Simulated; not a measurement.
# CuCl2: the effect of functional

Crystal: CuCl2.

```
Cu Cl
1.0
     4.45955    0.00000    0.00000
     0.00000    4.45955    0.00000
     0.00000    0.00000    4.25936
Cu Cl
1 2
Direct
  0.00000 0.00000 0.00000
  0.00000 0.50000 0.00000
  0.50000 0.00000 0.00000
```

Measurements of this composition are mostly on another form, of space group No. 12.

The cell isn't the ideal one: volume scaled by 0.96.

Alike in all runs:

- Program: an electronic-structure code
- Task: single point
- Potentials or basis: built-in PAW
- k mesh: 6 × 6 × 6
- Occupations: fermi-dirac, width 0.05 eV
- Spin: no spin polarisation

| functional | cutoff | pressure (GPa) |
| --- | --- | --- |
| LDA | 420 eV (not typed: the program's choice for these potentials) | -2.0 |
| PBEsol | 420 eV (not typed: the program's choice for these potentials) | ? |
| r2SCAN | 500 eV (not typed: the program's choice for these potentials) | 0.8 |

Question: What does the run with functional PBEsol give?

Answer: Pressure -0.2 GPa.

Caveats: an odd number of electrons without spin polarisation forces a metal; a magnetic or distorted state may lie lower; the run has no spin polarisation; the PAW data sets come from PBE, with cores solved anew for the run's functional, which leaves a small shift of forces and pressure; this functional lacks dispersion, which binds the layers, so the pressure and a relaxed spacing across them are unreliable (some runs).

Runs at the PBE level aren't shown here.

Wall times with 3 atoms in the input: LDA single point, 3.5 s; PBEsol single point, 4.7 s; r2SCAN single point, 12 s. They ran on one thread of Intel Xeon at 2.3 GHz. Launch command: `dft run input.yaml --threads 1 --pin off --max-ram 3584MiB --backend cpu --events-out ev --progress --plain --runs-dir out`. The times give a sense of scale, and aren't a controlled comparison. The hosts were shared, so the times are rough. The program was a development build.
